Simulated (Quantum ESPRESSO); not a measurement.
Runs of Quantum ESPRESSO 7.5 on TiNi. The structure is cubic, space group Pm-3m (No. 221). Conventional cell: a = 2.988 Å, b = 2.988 Å, c = 2.988 Å, α = 90.00°, β = 90.00°, γ = 90.00°. Ni (site symmetry m-3m) has 8 Ti at 2.59 Å as nearest neighbours. Around Ti (site symmetry m-3m) lie 8 Ni at 2.59 Å. The cell comes from a database or a generator and needn't be the stable form of this composition.

```csv
task,level,potentials or basis,U,cell,k mesh,hubbard projectors,most ionic steps,forc conv thr,etot conv thr,ion dynamics,gap on the mesh (eV),pressure (GPa),moment (μB),V0 of scaled cells (Å³/atom),B0 (GPa)
relaxation of cell and atoms,PBEsol+U,GBRV 1.5 PBEsol,"Ni d U = 1 eV, Ti d U = 1 eV",relaxed to 0.3 kbar,6 × 6 × 6,ortho-atomic,40,0.0004 Ry/bohr,1e-05 Ry,bfgs,none,-0.5,0.00,-,-
equation of state,LDA,GBRV 1.5 LDA,-,as given,9 × 9 × 9,-,-,-,-,-,-,-,-,12.68,189
relaxation of cell and atoms,PBEsol+U,GBRV 1.5 PBEsol,"Ni d U = 3 eV, Ti d U = 3 eV",relaxed to 0.3 kbar,6 × 6 × 6,ortho-atomic,40,0.0004 Ry/bohr,1e-05 Ry,bfgs,none,0.1,(a),-,-
relaxation of cell and atoms,PBEsol,GBRV 1.5 PBEsol,-,relaxed to 0.3 kbar,6 × 6 × 6,ortho-atomic,40,0.0004 Ry/bohr,1e-05 Ry,bfgs,none,-0.2,0.00,-,-
relaxation of cell and atoms,PBEsol+U,GBRV 1.5 PBEsol,"Ni d U = 6 eV, Ti d U = 6 eV",relaxed to 0.3 kbar,6 × 6 × 6,ortho-atomic,40,0.0004 Ry/bohr,1e-05 Ry,bfgs,none,1.4,2.15,-,-
relaxation of cell and atoms,PBEsol+U,GBRV 1.5 PBEsol,"Ni d U = 2 eV, Ti d U = 2 eV",relaxed to 0.3 kbar,6 × 6 × 6,ortho-atomic,40,0.0004 Ry/bohr,1e-05 Ry,bfgs,none,0.0,0.91,-,-
band structure,PBEsol,GBRV 1.5 PBEsol,-,as given,9 × 9 × 9,-,-,-,-,-,none,-3.2,0.00,-,-
single point,PBEsol,GBRV 1.5 PBEsol,-,as given,9 × 9 × 9,-,-,-,-,-,none,-3.2,0.00,-,-
single point,PBEsol,GBRV 1.5 PBEsol,-,"atoms moved at random, drawn with an rms of 0.05 Å",9 × 9 × 9,-,-,-,-,-,none,-2.7,0.00,-,-
equation of state,PBEsol,GBRV 1.5 PBEsol,-,as given,9 × 9 × 9,-,-,-,-,-,-,-,-,(b),175
```

Alike in all rows: spin collinear, ferromagnetic start; cutoff (eV) 612; smearing fermi-dirac 0.05 eV.

Question: Fill in the values left out.

Answer: (a) 1.05; (b) 13.10.

Caveats: the U is typed as a test and isn't derived for this compound (some runs); the volume moved by over 15 % at a fixed basis, so the end points are rough (some runs).

A gap of «none» marks a metal or a gap under the smearing width.

Wall times with 2 atoms in the input: PBEsol band structure, 34 s; PBEsol cell relaxation, 50 s; PBEsol+U cell relaxation (4 runs), 43 s to 2 min each; PBEsol single point (2 runs), 28 s to 3.1 min each; LDA equation of state, 2.7 min; PBEsol equation of state, 2.8 min. They ran on 2 MPI ranks of Arm Neoverse V2. Launch command of the longest: `OMP_NUM_THREADS=1 mpirun -n 2 pw.x -nk 2 -in pw.in > pw.out`. This isn't a like-for-like benchmark. The hosts were shared, so the times are rough.
